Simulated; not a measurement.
# InP under changes of volume

One of the cells (25.728 Å³/atom); the others are scaled copies at fixed shape and fractional positions:

```
In P
1.0
     4.16811    0.00000    0.00000
    -2.08406    3.60969    0.00000
     0.00000    0.00000    6.83999
In P
2 2
Cartesian
  0.0000 2.4065 0.0013
  2.0841 1.2032 3.4213
  0.0000 2.4065 2.5637
  2.0841 1.2032 5.9837
```

Measurements of this composition are mostly on another form, of space group No. 216.

```yaml
Program: an electronic-structure code
Functional: r2SCAN
Potentials_or_basis: built-in PAW
Cutoff: "500 eV (not typed: the program's choice for these potentials)"
k_mesh: 7 × 7 × 4
Occupations: fermi-dirac, width 0.05 eV
Spin: no spin polarisation
```

```csv
volume (Å³/atom),energy over the lowest point (meV/atom),pressure (GPa),gap on the mesh (eV),largest force (eV/Å)
24.184,?,?,?,?
24.699,10.03,3.2,1.35,0.012
25.213,2.55,1.5,1.23,0.007
25.728,0.00,0.1,1.11,0.002
26.242,1.85,-1.2,0.99,0.003
26.757,7.65,-2.4,0.87,0.007
27.272,16.97,-3.4,0.76,0.011
```

Q: What does the run at 24.184 Å³/atom give?

A: Energy over the lowest point 23.01 meV/atom; pressure 5.0 GPa; gap on the mesh 1.48 eV; largest force 0.019 eV/Å.

Worked out: A Birch-Murnaghan fit of order 3 (a polynomial in V^(-2/3)) to the other rows has its minimum at 25.76 Å³/atom with B0 = V·E''(V) = 68 GPa and B' = 4.7 at fixed shape and positions, which overstates the stiffness. It gives 23.06 meV/atom at 24.184 Å³/atom, against the run's 23.01, and -dE/dV = 5.0 GPa, against 5.0. A straight line through the other rows of the gap, of slope -5.98 eV per unit of ln V (its deformation potential), extrapolates to 1.48 eV, against the run's 1.48.

Energies are extrapolated to zero smearing.

Caveats: odd divisions of the mesh miss points on the zone boundary, where band edges often lie, so the gap on the mesh can be too wide; spin-orbit coupling is left out, which moves the levels of the heavy elements; the PAW data sets come from PBE, with cores solved anew for the run's functional, which leaves a small shift of forces and pressure.

Cost: 7 timed runs behind this (r2SCAN single point; inputs of 4 atoms) needed 6.8 to 8.8 s of wall time each (median 7 s), on one thread of Intel Xeon at 2.3 GHz. Launch command: `dft run input.yaml --threads 1 --pin off --max-ram 3584MiB --backend cpu --events-out ev --progress --plain --runs-dir out`. The hosts were shared, so the times are rough. The program was a development build.
